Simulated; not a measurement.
## Al2Ru: strain energy, fitted

Al2Ru, I4/mmm, a = 3.150 Å, c = 8.474 Å. The structure is a Materials Project entry; whether it is the stable form wasn't checked. The program: PBE, PAW, 420 eV, Γ-centred 12×12×4 mesh on 6 atoms, Gaussian smearing 0.10 eV; no spin polarisation. Series: biaxial strain in the a-b plane, c and atoms relaxed; x is the strain in per cent. y is the free energy over the unstrained cell, V0 = 14.012 Å³/atom.

| x (%) | y (meV/atom) |
| --- | --- |
| -3.0 | ? |
| -2.0 | 11.39 |
| -1.0 | 2.82 |
| 0.0 | 0.00 |
| 1.0 | 2.56 |
| 2.0 | 10.09 |
| 3.0 | 22.28 |

Question: Fit y = c2 x² + c3 x³ to the other rows, turn c2 into a modulus, and predict the missing energy.

Answer: Least squares on the rows shown. y = 2.6949 x² − 0.074460 x³. In eV per unit strain² c2 is 26.95; M is the biaxial modulus (E = M V0 ε²): 26.95 × 160.2 / (14.012) = 308 GPa. The unstrained cell keeps some stress along the strain, worth a slope of -0.06 meV/atom per %, which the form leaves out. At x = -3.0 the fit asked for gives 26.26 meV/atom. The run gave 26.02 meV/atom, so the fit is 0.24 meV/atom too high, 0.92 % of the span of the series, against an rms of 0.06 meV/atom on the fitted rows. The row lies outside the fitted range. With a term in x⁴ added, a fit to the same known rows predicts 26.67 meV/atom, further off still.

Wall time of the runs with 6 atoms in the input, where recorded: PBE single point, 4.2 s; PBE cell relaxation (6 runs), 20 to 26 s each. They ran on one thread of Intel Xeon 6975P-C (Granite Rapids). The times give a sense of scale, and aren't a controlled comparison. The hosts were shared with other jobs. The program was a development build.
